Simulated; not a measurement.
# BaF2: from a migration barrier to a jump rate

The calculation used DFT PBE, scalar-relativistic, plane waves, PAW. Settings: plane waves to 420 eV, k-mesh 4×4×4 (Γ-centred), Gaussian smearing 0.05 eV. No spin polarisation.

In a supercell of 24 sites an atom of F jumps into a neighbouring F vacancy, a = 3.12 Å from site to site in the perfect crystal, with a cell charge of +1 (uniform background, no finite-size correction). The half-way point, relaxed in its symmetry, lies 0.356 eV above the relaxed vacancy. Take it as the barrier; the order of the saddle wasn't checked, and the cell is small.

Q: With an assumed attempt frequency of 10¹³ s⁻¹, how often does the jump happen, and how fast does the vacancy diffuse?

A: Transition-state theory gives Γ = ν exp(−E/k_BT), and one such jump direction contributes Γa²/6 to the vacancy's diffusion coefficient averaged over directions:

| T (K) | E/k_BT | Γ (1/s) | Γa²/6 (cm²/s) |
| --- | --- | --- | --- |
| 300 | 13.8 | 1.0 × 10^7 | 1.7 × 10^-9 |
| 600 | 6.9 | 1.0 × 10^10 | 1.7 × 10^-6 |
| 1000 | 4.1 | 1.6 × 10^11 | 2.6 × 10^-5 |
| 1500 | 2.8 | 6.4 × 10^11 | 1.0 × 10^-4 |

The rate reaches one jump a second at T = E/(k_B ln 10¹³) = 138 K. The number of equivalent jumps multiplies D if they link up through the crystal; a hop between two sites alone gives no long-range diffusion, which then waits on a higher barrier. In either case the atoms' own diffusion carries the vacancy concentration and a correlation factor besides. Rows above the melting point are formal, and so are rows where E/k_BT falls under about 3, since the theory needs rare jumps.

Q: How much does an error of 0.1 eV in the barrier matter?

A: It multiplies the rate by exp(0.1 eV/k_BT): 48 at 300 K and 3.2 at 1000 K, more than the usual doubt about ν at low temperature.

Cost: 2 runs of about 6.2 core-minutes in all, on Intel Xeon 6975P-C (Granite Rapids) (shared hosts).